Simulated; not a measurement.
## Defects on In sites of InP

Host: InP (zinc blende type, F-43m), a cell from the COD. Each run holds one defect in a supercell and relaxes the ions at the host's lattice; DFT with the program (plane waves and PAW, scalar-relativistic, PBE). Charged cells have a uniform background.

| defect | cell charge | atoms in the cell | neighbours in the host (Å) | after relaxing (Å) | change (%) | gap on the mesh (eV) |
| --- | --- | --- | --- | --- | --- | --- |
| Be for In | -1 | 54 | 4 P at 2.54 | 2.24 | -11.7 | 0.7 |
| Al for In | 0 | 54 | 4 P at 2.54 | ? | ? | ? |
| Zn for In | -1 | 54 | 4 P at 2.54 | 2.39 | -5.9 | 0.7 |
| Ga for In | 0 | 54 | 4 P at 2.54 | 2.40 | -5.4 | 0.7 |
| Cd for In | -1 | 54 | 4 P at 2.54 | 2.53 | -0.6 | 0.6 |
| Sn for In | +1 | 54 | 4 P at 2.54 | 2.53 | -0.3 | 0.6 |

Q: Estimate the withheld values for Al for In.

A: after relaxing (Å): 2.40; change (%): -5.7; gap on the mesh (eV): 0.7. The neighbours move inwards for Be for In (-1), Al for In, Zn for In (-1) and Ga for In. The widest shell is that of Sn for In (+1) (-0.3 %), the tightest that of Be for In (-1) (-11.7 %). Over the substituted atoms the rank correlation of the mean distance with the covalent radius of the new atom is 0.84; the charge of the cells differs too.

A straight line through the other 5 rows, mean distance = 1.641 + 0.626 × covalent radius (rms miss 0.01 Å), gives 2.40 Å for covalent radius = 1.21, inside the range of the rows; the run gives 2.40 Å, no farther from the line than the rows themselves.

The perfect cells hold 54 atoms, so the defects feel their images. The atoms started on their sites, so minima off the site may be missed. Runs in which the defect rebuilt its surroundings (a neighbour moved by more than 0.75 Å, or the shell split) are left out, so the table shows the tamer cases.

Timing: 6 timed runs behind this (inputs of 54 atoms) took 91 s to 9.6 min of wall time each (median 3.4 min), on 4 threads of various AMD EPYC, Arm Neoverse and Intel Xeon processors. Launch command: `dft run input.yaml --threads 4 --pin off --max-ram 8192MiB --backend cpu --events-out ev --progress --plain --runs-dir out`. The machines were shared, so the times are rough. The program was a development build.
